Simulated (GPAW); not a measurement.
# Cu (Fm-3m) in GPAW: notebook, part 2 of 2

GPAW 26.7.0. The steps go on from the part before.

### Step 4. Relaxation of cell and atoms, PBEsol, target pressure 20 GPa, at which the enthalpy is minimised

run.py

```python
from ase import Atoms
from ase.filters import FrechetCellFilter
from ase.io import write
from ase.optimize import BFGS
from ase.units import GPa
from gpaw import GPAW, PW, setup_paths

setup_paths.insert(0, '.')

atoms = Atoms(['Cu'],
              cell=[[0.0, 1.8075, 1.8075],
                    [1.8075, 0.0, 1.8075],
                    [1.8075, 1.8075, 0.0]],
              scaled_positions=[[0.0, 0.0, 0.0]],
              pbc=True)

calc = GPAW(mode=PW(600),
            xc='PBEsol',
            kpts={'size': (13, 13, 13), 'gamma': True},
            occupations={'name': 'fermi-dirac', 'width': 0.05},
            nbands=14,
            convergence={'density': 1e-05, 'forces': 0.0001},
            maxiter=150,
            txt='gpaw.txt')
atoms.calc = calc
opt = BFGS(FrechetCellFilter(atoms, scalar_pressure=20 * GPa), trajectory='relax.traj', logfile='-')
done = opt.run(fmax=0.02, steps=60)
calc.write('gs.gpw')
write('result.traj', atoms)
print('Converged:', done)
print('Cell:', atoms.cell.cellpar().round(4))
print('Volume:', round(atoms.get_volume(), 4))
print(atoms.get_scaled_positions().round(5))
```

Started as:

```sh
$ gpaw-setup -f PBEsol Cu
$ OMP_NUM_THREADS=1 python run.py
```

Hardware: 1 thread of Arm Neoverse N1, shared host.

Results (log left out):

```yaml
Free_energy: -4.1743 eV
Relaxed_volume: 10.41 Å³/atom
Relaxed_cell: a = 2.451 Å, b = 2.451 Å, c = 2.451 Å, α = 60.00°, β = 60.00°, γ = 60.00°
Space_group_after_relaxing_to_0.05_Å: Fm-3m (No. 225)
Energy_change_on_relaxing_the_enthalpy_is_what_falls: +55.0 meV/atom
Ionic_steps: 4
Pressure_after_relaxing: 19.9 GPa
Band_gap_on_the_k_mesh: none (metal or under the smearing width)
```

The path:
```tsv
step	energy change (eV)	largest force (eV/Å)	pressure (GPa)	volume (Å³)
1	0.0000	0.0000	-4.74	11.81
2	0.0094	0.0000	8.70	10.92
3	0.0676	0.0000	22.27	10.32
4	0.0550	0.0000	19.85	10.41
```

Final structure:
```
Cu
1.0
     0.00000    1.73305    1.73305
     1.73305    0.00000    1.73305
     1.73305    1.73305    0.00000
Cu
1
Direct
  0.00000 0.00000 0.00000
```

Levels at points of the mesh, in eV from the Fermi level:
| k point | band 4 | band 5 | band 6 | band 7 | band 8 | band 9 |
| --- | --- | --- | --- | --- | --- | --- |
| (0.00, 0.00, 0.00) | -3.64 | -2.63 | -2.63 | 24.02 | 27.33 | 27.33 |

Caveat: with these Cu and Au data sets, volumes or pressures lay over 1.5 % or 2 GPa off other programs in two to four cells of ten; the real-space grid changes only in steps as the cell moves.

### Step 5. Relaxation of cell and atoms, PBEsol, target pressure 30 GPa, at which the enthalpy is minimised

run.py, as its differences from that of step 4:

```diff
@@ -25,3 +25,3 @@
 atoms.calc = calc
-opt = BFGS(FrechetCellFilter(atoms, scalar_pressure=20 * GPa), trajectory='relax.traj', logfile='-')
+opt = BFGS(FrechetCellFilter(atoms, scalar_pressure=30 * GPa), trajectory='relax.traj', logfile='-')
 done = opt.run(fmax=0.02, steps=60)
```

Potentials or basis: PAW data sets generated in the run's folder for this functional, pw.

Started as:

```sh
$ gpaw-setup -f PBEsol Cu
$ OMP_NUM_THREADS=1 python run.py
```

gpaw.txt:

```text
__  _  _
 | _ |_)|_||  |
 |__||  | ||/\| - 26.7.0

Input parameters:
  mode=PW(ecut=600.0),
  convergence={'density': 1e-05, 'forces': 0.0001},
  kpts=MonkhorstPack(size=(13, 13, 13), gamma=True),
  maxiter=150,
  nbands=14,
  occupations=Occupations(name='fermi-dirac', width=0.05),
  xc=XC(name='PBEsol')

Diagonalizing LCAO Hamiltonian
Converting LCAO to pw mode

       Cu

Atoms  # Å, Bohr magnetons
|   | symbol |        x |        y |        z |    initial magnetic moments |
|---|--------|----------|----------|----------|-----------------------------|
| 0 |     Cu | 0.000000 | 0.000000 | 0.000000 | ( 0.0000,  0.0000,  0.0000) |

Unit cell  # Å
| periodic |        x |        y |        z |  lengths |    angles |
|----------|----------|----------|----------|----------|-----------|
|      yes | 0.000000 | 1.807500 | 1.807500 | 2.556191 | 60.000000 |
|      yes | 1.807500 | 0.000000 | 1.807500 | 2.556191 | 60.000000 |
|      yes | 1.807500 | 1.807500 | 0.000000 | 2.556191 | 60.000000 |

Number of symmetries: 48
Symmetry operations  # r_c * U_cc + t_c -> r_c
|    | kind |            matrix            |
|----|------|------------------------------|
|  0 |  σ   |  1, 0, 0,  1, 0,-1,  1,-1, 0 |
|  1 |  C2  |  1, 0, 0,  1,-1, 0,  1, 0,-1 |
|  2 |  E   |  1, 0, 0,  0, 1, 0,  0, 0, 1 |
|  3 |  σ   |  1, 0, 0,  0, 0, 1,  0, 1, 0 |
|  4 |  C4  |  1, 0,-1,  1, 0, 0,  1,-1, 0 |
|  5 |  S6  |  1, 0,-1,  1,-1, 0,  1, 0, 0 |
|  6 |  σ   |  1, 0,-1,  0, 1,-1,  0, 0,-1 |
[... 486 lines left out ...]
|  5 |  S6  |  1, 0,-1,  1,-1, 0,  1, 0, 0 |
|  6 |  σ   |  1, 0,-1,  0, 1,-1,  0, 0,-1 |
|  7 |  C3  |  1, 0,-1,  0, 0,-1,  0, 1,-1 |
|  8 |  S6  |  1,-1, 0,  1, 0, 0,  1, 0,-1 |
[... 202 lines left out ...]
Stress tensor  # eV/Ang^3
|         x |         y |         z |
|-----------|-----------|-----------|
| -0.208971 |  0.000000 |  0.000000 |
|  0.000000 | -0.208971 |  0.000000 |
|  0.000000 |  0.000000 | -0.208971 |

Forces  # eV/Ang
|        x |       y |        z |
|----------|---------|----------|
| -0.00000 | 0.00000 | -0.00000 |  # Cu   0

Interpolating wave functions to new cell

       Cu

Atoms  # Å, Bohr magnetons
|   | symbol |         x |        y |        z |    initial magnetic moments |
|---|--------|-----------|----------|----------|-----------------------------|
| 0 |     Cu | -0.000000 | 0.000000 | 0.000000 | ( 0.0000,  0.0000,  0.0000) |

Unit cell  # Å
| periodic |        x |        y |         z |  lengths |    angles |
|----------|----------|----------|-----------|----------|-----------|
|      yes | 0.000000 | 1.712719 |  1.712719 | 2.422150 | 60.000000 |
|      yes | 1.712719 | 0.000000 |  1.712719 | 2.422150 | 60.000000 |
|      yes | 1.712719 | 1.712719 | -0.000000 | 2.422150 | 60.000000 |

Number of symmetries: 48
Symmetry operations  # r_c * U_cc + t_c -> r_c
|    | kind |            matrix            |
|----|------|------------------------------|
|  0 |  σ   |  1, 0, 0,  1, 0,-1,  1,-1, 0 |
|  1 |  C2  |  1, 0, 0,  1,-1, 0,  1, 0,-1 |
|  2 |  E   |  1, 0, 0,  0, 1, 0,  0, 0, 1 |
|  3 |  σ   |  1, 0, 0,  0, 0, 1,  0, 1, 0 |
|  4 |  C4  |  1, 0,-1,  1, 0, 0,  1,-1, 0 |
|  5 |  S6  |  1, 0,-1,  1,-1, 0,  1, 0, 0 |
|  6 |  σ   |  1, 0,-1,  0, 1,-1,  0, 0,-1 |
|  7 |  C3  |  1, 0,-1,  0, 0,-1,  0, 1,-1 |
|  8 |  S6  |  1,-1, 0,  1, 0, 0,  1, 0,-1 |
[... 201 lines left out ...]
Stress tensor  # eV/Ang^3
|         x |         y |         z |
|-----------|-----------|-----------|
| -0.185879 |  0.000000 | -0.000000 |
|  0.000000 | -0.185879 | -0.000000 |
| -0.000000 | -0.000000 | -0.185879 |

Forces  # eV/Ang
|       x |        y |        z |
|---------|----------|----------|
| 0.00000 | -0.00000 | -0.00000 |  # Cu   0

# Writing to gs.gpw (mode='')
```

What came out:

- Free energy: -4.1180 eV
- Relaxed volume: 10.05 Å³/atom
- Relaxed cell: a = 2.422 Å, b = 2.422 Å, c = 2.422 Å, α = 60.00°, β = 60.00°, γ = 60.00°
- Space group after relaxing (to 0.05 Å): Fm-3m (No. 225)
- Energy change on relaxing (the enthalpy is what falls): +111.4 meV/atom
- Ionic steps: 4
- Pressure after relaxing: 29.8 GPa
- Band gap on the k mesh: none (metal or under the smearing width)

Step by step:
```csv
step,energy change (eV),largest force (eV/Å),pressure (GPa),volume (Å³)
1,0.0000,0.0000,-4.74,11.81
2,0.0356,0.0000,15.76,10.58
3,0.1351,0.0000,33.48,9.93
4,0.1114,0.0000,29.78,10.05
```

Final structure:
```
Cu
1.0
     0.00000    1.71272    1.71272
     1.71272    0.00000    1.71272
     1.71272    1.71272    0.00000
Cu
1
Direct
  0.00000 0.00000 0.00000
```

Caveat: with these Cu and Au data sets, volumes or pressures lay over 1.5 % or 2 GPa off other programs in two to four cells of ten; the real-space grid changes only in steps as the cell moves.

### Step 6. Summary

```tsv
cell	target pressure	gap on the mesh (eV)	pressure (GPa)
relaxed to 5 GPa	5 GPa	none	5.0
relaxed to 10 GPa	10 GPa	none	9.9
relaxed to 20 GPa	20 GPa	none	19.9
relaxed to 30 GPa	30 GPa	none	29.8
```

Alike in all rows: task relaxation of cell and atoms; level PBEsol; potentials or basis PAW data sets generated in the run's folder for this functional, pw; no spin polarisation; k mesh 13 × 13 × 13; cutoff (eV) 600; smearing fermi-dirac 0.05 eV.

Caveats: with these Cu and Au data sets, volumes or pressures lay over 1.5 % or 2 GPa off other programs in two to four cells of ten; the real-space grid changes only in steps as the cell moves.

Absolute energies hang on the potentials; compare differences alone.
